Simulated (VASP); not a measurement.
# Zr3N2 (P1) in VASP: reference runs

Reference runs on Zr3N2: the cell as given.

Everything below comes from runs of VASP 6.6.1. Logs are shortened: lines on timing, memory, paths and dates and some standing lists are left out, and cuts for length are marked.

**1. The cell of the first run**

The typed cell holds 10 atoms: a = 6.615 Å, b = 6.797 Å, c = 6.802 Å, α = 40.97°, β = 43.29°, γ = 45.69°.

The cell comes from a database or a generator and needn't be the stable form of this composition.

**2. Single point, PBE**

INCAR

```
ALGO = Normal
EDIFF = 1E-7
ENCUT = 520
GGA = PE
ISIF = 2
ISMEAR = -1
LASPH = T
LCHARG = F
LREAL = F
LWAVE = F
NBANDS = 57
NELM = 60
PREC = Accurate
SIGMA = 0.05
```

KPOINTS

```
k-points
0
Gamma
  6 6 7
```

POSCAR

```
Zr3N2
1.0
    2.5053219400      1.2944711400      5.9843097500
   -2.7014199700      1.1869898400      6.1235987400
   -0.1911305500     -2.8554909800      6.1704704800
Zr N
6 4
Direct
    0.4223634900      0.0707278900      0.7522277500
    0.0805102400      0.7512716900      0.4205645100
    0.7465227600      0.4176081400      0.0803163100
    0.2474365900      0.5731983600      0.9306698900
    0.9240655100      0.2534874800      0.5730371600
    0.5750235400      0.9320597400      0.2405869400
    0.3432235700      0.3387036800      0.3370628800
    0.1599276200      0.1626782100      0.1655210400
    0.8377841800      0.8405159200      0.8341950300
    0.6631425000      0.6597488900      0.6658184900
```

Potentials or basis: VASP PAW PBE potentials, release 64 (Zr_sv, N).

On the command line:

```sh
cat potpaw_PBE.64/Zr_sv/POTCAR potpaw_PBE.64/N/POTCAR > POTCAR
mpirun -np 1 vasp_std > vasp.out
```

OUTCAR:

```text
EDIFF = 1E-7
   ENCUT = 520
   GGA = PE
   ISIF = 2
   ISMEAR = -1
   LASPH = T
   LREAL = F
   NELM = 60
   PREC = Accurate

 ion  position               nearest neighbor table
   1  0.422  0.071  0.752-   7 2.15   9 2.28   8 2.31  10 2.36   2 2.74   3 2.75   3 2.83   2 2.94
                             2 2.94   3 3.04   4 3.39   5 3.41   5 3.43   6 3.43   6 3.54   4 3.63
   2  0.081  0.751  0.421-   8 2.12  10 2.22   7 2.32   9 2.35   3 2.71   1 2.74   3 2.90   1 2.94
                             1 2.94   3 3.01   6 3.35   5 3.41   4 3.48   6 3.48   5 3.56   4 3.56
   3  0.747  0.418  0.080-   7 2.06  10 2.22   8 2.23   9 2.26   2 2.71   1 2.75   1 2.83   2 2.90
                             2 3.01   1 3.04   6 3.37   4 3.38   4 3.39   5 3.48   5 3.55   6 3.62
   4  0.247  0.573  0.931-  10 2.15   8 2.20   9 2.23   7 2.25   5 2.63   6 2.78   6 2.82   5 2.94
                             6 3.02   5 3.04   3 3.38   1 3.39   3 3.39   2 3.48   2 3.56   1 3.63
   5  0.924  0.253  0.573-   9 2.14   7 2.23  10 2.32   8 2.33   4 2.63   6 2.74   6 2.93   4 2.94
                             6 2.95   4 3.04   2 3.41   1 3.41   1 3.43   3 3.48   3 3.55   2 3.56
   6  0.575  0.932  0.241-  10 2.23   8 2.25   9 2.27   7 2.40   5 2.74   4 2.78   4 2.82   5 2.93
                             5 2.95   4 3.02   2 3.35   3 3.37   1 3.43   2 3.48   1 3.54   3 3.62
   7  0.343  0.339  0.337-   3 2.06   1 2.15   5 2.23   4 2.25   2 2.32   6 2.40
   8  0.160  0.163  0.166-   2 2.12   4 2.20   3 2.23   6 2.25   1 2.31   5 2.33
   9  0.838  0.841  0.834-   5 2.14   4 2.23   3 2.26   6 2.27   1 2.28   2 2.35
  10  0.663  0.660  0.666-   4 2.15   2 2.22   3 2.22   6 2.23   5 2.32   1 2.36

  LATTYP: Found a triclinic cell.
 ALAT       =     4.7587184317
 B/A-ratio  =     1.6776572905
 C/A-ratio  =     1.0947723837
 COS(alpha) =     0.0067143521
 COS(beta)  =     0.5094237492
 COS(gamma) =     0.5608847629

  Lattice vectors:

 A1 = (   2.5102894200,  -4.0424808200,   0.0468717400)
 A2 = (   0.0049674800,  -5.3369519600,  -5.9374380100)
 A3 = (   5.2067419100,   0.1074813000,  -0.1392889900)

Analysis of symmetry for initial positions (statically):
=====================================================================
 Subroutine PRICEL returns:
 Original cell was already a primitive cell.

 Routine SETGRP: Setting up the symmetry group for a
 triclinic supercell.

 Subroutine GETGRP returns: Found  1 space group operations
 (whereof  1 operations were pure point group operations)
 out of a pool of  2 trial point group operations.

The static configuration has the point symmetry C_1 .

Analysis of symmetry for dynamics (positions and initial velocities):
=====================================================================
 Subroutine PRICEL returns:
 Original cell was already a primitive cell.

 Routine SETGRP: Setting up the symmetry group for a
 triclinic supercell.

 Subroutine GETGRP returns: Found  1 space group operations
 (whereof  1 operations were pure point group operations)
 out of a pool of  2 trial point group operations.

The dynamic configuration has the point symmetry C_1 .

 Subroutine INISYM returns: Found  1 space group operations
 (whereof  1 operations are pure point group operations),
 and found     1 'primitive' translations

----------------------------------------------------------------------------------------

                                     Primitive cell

  volume of cell :     129.7399

  direct lattice vectors                    reciprocal lattice vectors
     2.505321940  1.294471140  5.984309750     0.191230061  0.119459216  0.061205158
    -2.701419970  1.186989840  6.123598740    -0.193276245  0.127969892  0.053233522
    -0.191130550 -2.855490980  6.170470480     0.006347369 -0.242852993  0.049874422

  length of vectors
     6.615455898  6.797431593  6.801842807     0.233635425  0.237835675  0.248002668

  position of ions in fractional coordinates (direct lattice)
     0.422363490  0.070727890  0.752227750
     0.080510240  0.751271690  0.420564510
     0.746522760  0.417608140  0.080316310
     0.247436590  0.573198360  0.930669890
     0.924065510  0.253487480  0.573037160
     0.575023540  0.932059740  0.240586940
     0.343223570  0.338703680  0.337062880
     0.159927620  0.162678210  0.165521040
     0.837784180  0.840515920  0.834195030
     0.663142500  0.659748890  0.665818490

  ion indices of the primitive-cell ions
   primitive index   ion index
                 1           1
                 2           2
                 3           3
                 4           4
                 5           5
                 6           6
                 7           7
                 8           8
                 9           9
                10          10

----------------------------------------------------------------------------------------

 KPOINTS: k-points

Automatic generation of k-mesh.
 Grid dimensions read from file:
 generate k-points for:    6    6    7

 Generating k-lattice:

  Cartesian coordinates                     Fractional coordinates (reciprocal lattice)
     0.031871677  0.019909869  0.010200860     0.166666667  0.000000000  0.000000000
    -0.032212708  0.021328315  0.008872254     0.000000000  0.166666667 -0.000000000
     0.000906767 -0.034693285  0.007124917    -0.000000000  0.000000000  0.142857143

  Length of vectors
     0.038939238  0.039639279  0.035428953

  Shift w.r.t. Gamma in fractional coordinates (k-lattice)
     0.000000000  0.000000000  0.000000000

 Subroutine IBZKPT returns following result:
 ===========================================

 Found    128 irreducible k-points:

 Following reciprocal coordinates:
            Coordinates               Weight
  0.000000  0.000000  0.000000      1.000000
  0.166667  0.000000  0.000000      2.000000
  0.333333 -0.000000  0.000000      2.000000
  0.500000  0.000000  0.000000      1.000000
  0.000000  0.166667  0.000000      2.000000
  0.166667  0.166667  0.000000      2.000000
[... 16 lines left out ...]
  0.333333  0.000000  0.142857      2.000000
  0.500000  0.000000  0.142857      2.000000
 [... further k-points ...]
   k-points           NKPTS =    128   k-points in BZ     NKDIM =    128   number of bands    NBANDS=     57
   number of dos      NEDOS =    301   number of ions     NIONS =     10
   total plane-waves  NPLWV = 145800
   dimension x,y,z NGX =    50 NGY =   54 NGZ =   54
   dimension x,y,z NGXF=   100 NGYF=  108 NGZF=  108
   ions per type =               6   4
   NGX,Y,Z   is equivalent  to a cutoff of  12.56, 13.21, 13.20 a.u.
   NGXF,Y,Z  is equivalent  to a cutoff of  25.13, 26.41, 26.40 a.u.
 SYSTEM =  unknown system
   PREC   = accura    normal or accurate (medium, high low for compatibility)
   ISTART =      0    job   : 0-new  1-cont  2-samecut
   ICHARG =      2    charge: 1-file 2-atom 10-const
   ISPIN  =      1    spin polarized calculation?
   LNONCOLLINEAR =      F non collinear calculations
   LSORBIT =      F    spin-orbit coupling
   LASPH  =      T    aspherical Exc in radial PAW
   ENCUT  =  520.0 eV  38.22 Ry    6.18 a.u.  12.30 12.64 12.65*2*pi/ulx,y,z
   NELM   =     60;   NELMIN=  2; NELMDL= -5     # of ELM steps
   EDIFF  = 0.1E-06   stopping-criterion for ELM
   LREAL  =      F    real-space projection
   EDIFFG = 0.1E-05   stopping-criterion for IOM
   NSW    =      0    number of steps for IOM
   IBRION =     -1    ionic relax: 0-MD 1-quasi-New 2-CG
   NFREE  =      0    steps in history (QN), initial steepest desc. (CG)
   ISIF   =      2    stress and relaxation
   ISYM   =      2    0-nonsym 1-usesym 2-fastsym
   POTIM  = 0.5000    time-step for ionic-motion
   TEBEG  =    0.0;   TEEND  =   0.0 temperature during run
   PSTRESS=    0.0 pullay stress
   NELECT =      92.0000    total number of electrons
   NUPDOWN=      -1.0000    fix difference up-down
   EMIN   =  10.00;   EMAX   =-10.00  energy-range for DOS
   EFERMI =   0.00;   METHOD = LEGACY
   ISMEAR =    -1;   SIGMA  =   0.05  broadening in eV -4-tet -1-fermi 0-gaus
   EFERMI_NEDOS =   21; number of points for ismear=-14 and -15
   IALGO  =     38    algorithm
   IMIX   =      4    mixing-type and parameters
     AMIX     =   0.40;   BMIX     =  1.00
     AMIX_MAG =   1.60;   BMIX_MAG =  1.00
  volume/ion in A,a.u.               =      12.97        87.55
  Fermi-wavevector in a.u.,A,eV,Ry     =   1.459866  2.758746 28.996847  2.131208
  Thomas-Fermi vector in A             =   2.576383
   LORBIT       =      0    0 simple, 1 ext, 2 COOP (PROOUT), +10 PAW based schemes
   GGA     = PE    functional components
   LHFCALC =     F    Hartree Fock is set to
   AEXX    =    0.0000 exact exchange contribution
   IVDW    =     0    specifies the selected vdW correction
   LEPSILON=     F    determine dielectric tensor
   LRPA    =     F    only Hartree local field effects (RPA)
 non-spin polarized calculation
  energy-cutoff  :      520.00
  volume of cell :      129.74
 maximum number of plane-waves:      3516
 NGX is ok and might be reduce to    50
   NGX = 25   NGY = 25   NGZ = 25

 number of electron      91.9999998 magnetization

 Free energy of the ion-electron system (eV)
  ---------------------------------------------------
  ext. energy  EPLUGINS =         0.00000000
  ---------------------------------------------------
  free energy    TOTEN  =       -92.01174661 eV

  energy without entropy =      -91.95930616  energy(sigma->0) =      -91.98552638

 E-fermi :  11.4855     XC(G=0): -12.5004

 val. band max:       11.4818415595   @ k =   0.3333   0.3333   0.4286
 cond. band min:      11.4890356266   @ k =  -0.3333   0.3333   0.0000
 fundamental gap:      0.0071940671
 Fermi energy:        11.4855196711

 k-point     1 :       0.0000    0.0000    0.0000
  band No.  band energies     occupation
      1     -37.0668      2.00000
      2     -36.9959      2.00000
      3     -36.6411      2.00000
      4     -36.6331      2.00000
      5     -36.5568      2.00000
      6     -36.5435      2.00000
[... 1429 lines left out ...]
     56      15.6900      0.00000
     57      15.9941      0.00000

 [... further k-points ...]

------------------------ aborting loop because EDIFF is reached ----------------------------------------

  FORCE on cell =-STRESS in cart. coord.  units (eV):
  Direction    XX          YY          ZZ          XY          YZ          ZX
  --------------------------------------------------------------------------------------
  -------------------------------------------------------------------------------------
  Total       30.7860593     50.1886115     -7.5656562     -2.8339357      3.6766783      3.1071338
  in kB      380.1816614    619.7866873    -93.4294225    -34.9966965     45.4038519     38.3704612
  external PRESSURE =     302.1796420 kB  Pullay stress =       0.0000000 kB

 VOLUME and BASIS-vectors are now :
 -----------------------------------------------------------------------------
  energy-cutoff  :      520.00
  volume of cell :      129.74
      direct lattice vectors                 reciprocal lattice vectors
     2.505321940  1.294471140  5.984309750     0.191230061  0.119459216  0.061205158
    -2.701419970  1.186989840  6.123598740    -0.193276245  0.127969892  0.053233522
    -0.191130550 -2.855490980  6.170470480     0.006347369 -0.242852993  0.049874422

 POSITION                                       TOTAL-FORCE (eV/Angst)
 -----------------------------------------------------------------------------------
      0.72332     -1.51729      7.60226        -0.167389     -0.329310      0.832729
     -1.90818     -0.20495      7.67737         0.488962     -0.286474     -0.974256
      0.72679      1.23271      7.52028         0.605470      0.590954      1.389268
     -1.10642     -1.65684     10.73345        -0.656220      1.257895     -0.605310
      1.52078     -0.13924     10.61806        -0.799550     -0.691734      0.996110
     -1.12325      1.16370     10.63321         1.096882     -0.521723     -0.106200
     -0.11952     -0.11615      6.20788        -0.846718     -0.930012     -1.852463
     -0.07043     -0.07252      2.97458         0.017576      0.870620      0.821326
     -0.33111     -0.29987     15.30792         0.024302     -0.808382     -1.180768
     -0.24813     -0.25970     12.11690         0.236686      0.848166      0.679564
 -----------------------------------------------------------------------------------
    total drift:                               -0.000001      0.000011     -0.000073

  FREE ENERGIE OF THE ION-ELECTRON SYSTEM (eV)
  ---------------------------------------------------
  free  energy   TOTEN  =       -92.0117466068 eV

  energy  without entropy=      -91.9593061614  energy(sigma->0) =      -91.98552638
```

Wall time 25 min (1 thread of Intel Xeon Platinum 8559C (Emerald Rapids), shared host); peak memory 0.83 GiB.

What came out:

| Item | Value |
| --- | --- |
| Free energy | -92.0117 eV |
| Pressure | 30.2 GPa |
| Largest force | 2.239 eV/Å |
| Band gap on the k mesh | none (metal or under the smearing width) |

Forces on the atoms (eV/Å):
```
Zr  -0.167 -0.329  0.833
Zr   0.489 -0.286 -0.974
Zr   0.605  0.591  1.389
Zr  -0.656  1.258 -0.605
Zr  -0.800 -0.692  0.996
Zr   1.097 -0.522 -0.106
N   -0.847 -0.930 -1.852
N    0.018  0.871  0.821
N    0.024 -0.808 -1.181
N    0.237  0.848  0.680
```

Levels at points of the mesh, in eV from the Fermi level:
```csv
k point,band 42,band 43,band 44,band 45,band 46,band 47,band 48,band 49,band 50,band 51
"(0.00, 0.00, 0.00)",-1.37,-0.60,-0.36,-0.11,0.14,0.58,0.94,1.12,1.30,1.83
"(0.50, 0.00, 0.00)",-1.22,-1.11,-0.93,-0.64,-0.47,0.33,0.48,1.13,1.31,2.29
"(0.00, 0.50, 0.00)",-1.38,-0.99,-0.91,-0.71,-0.67,0.32,0.46,1.06,1.45,2.06
"(0.50, 0.50, 0.00)",-1.46,-1.01,-0.86,-0.62,-0.47,-0.15,0.42,0.53,0.65,2.10
```

Caveat: so large a pressure means that the cell lies far from this level's equilibrium, or that cutoff or potentials fall short; forces of over 1 eV/Å show positions far from the minimum, so gaps and moduli don't describe the material at rest.
